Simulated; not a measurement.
Runs of the program on BiSb. It takes space group R3m (No. 160, trigonal). The conventional cell has a = 4.453 Å, b = 4.453 Å, c = 11.925 Å, α = 90.00°, β = 90.00°, γ = 120.00°. Bi (site symmetry 3m) is surrounded by 3 Sb at 3.01 Å. Sb (site symmetry 3m) is surrounded by 3 Bi at 3.01 Å. The cell comes from a database or a generator and needn't be the stable form of this composition.

| screening (1/Å) | gap on the mesh (eV) | largest force (eV/Å) |
| --- | --- | --- |
| 0.4 | 0.46 | 0.26 |
| 0.3 | 0.50 | 0.30 |
| 0.1 | 0.76 | 0.38 |
| 0.6 | 0.42 | (a) |
| 0.2 | 0.58 | 0.34 |
| 0.15 | 0.65 | (b) |

Alike in all rows: task single point; level HSE06 form with a typed share of exact exchange; potentials or basis built-in PAW; no spin polarisation; cell as given; k mesh 4 × 4 × 4; cutoff (eV) 420; smearing fermi-dirac 0.05 eV; the mesh is coarse, so values aren't converged.

Q: Estimate the missing entries.

A: (a) 0.20; (b) 0.36.

Caveats: all runs use coarse meshes; spin-orbit coupling is left out, which as a rule narrows the gap of such compounds by several tenths of an eV; the PAW data sets come from PBE, with cores solved anew for the run's functional, which leaves a small shift of forces and pressure.

A k mesh can miss the band edges, and the runs leave out spin-orbit coupling on Bi, Sb.

Not every run made on this cell is shown here.

Run times: 6 timed runs behind this (inputs of 2 atoms) took 14 to 15 s of wall time each (median 15 s), on 2 threads of Intel Xeon 6975P-C (Granite Rapids). Launch command: `dft run input.yaml --threads 2 --pin off --max-ram 5632MiB --backend cpu --events-out ev --progress --plain --runs-dir out`. The hosts were shared, so the times are rough. The program was a development build.
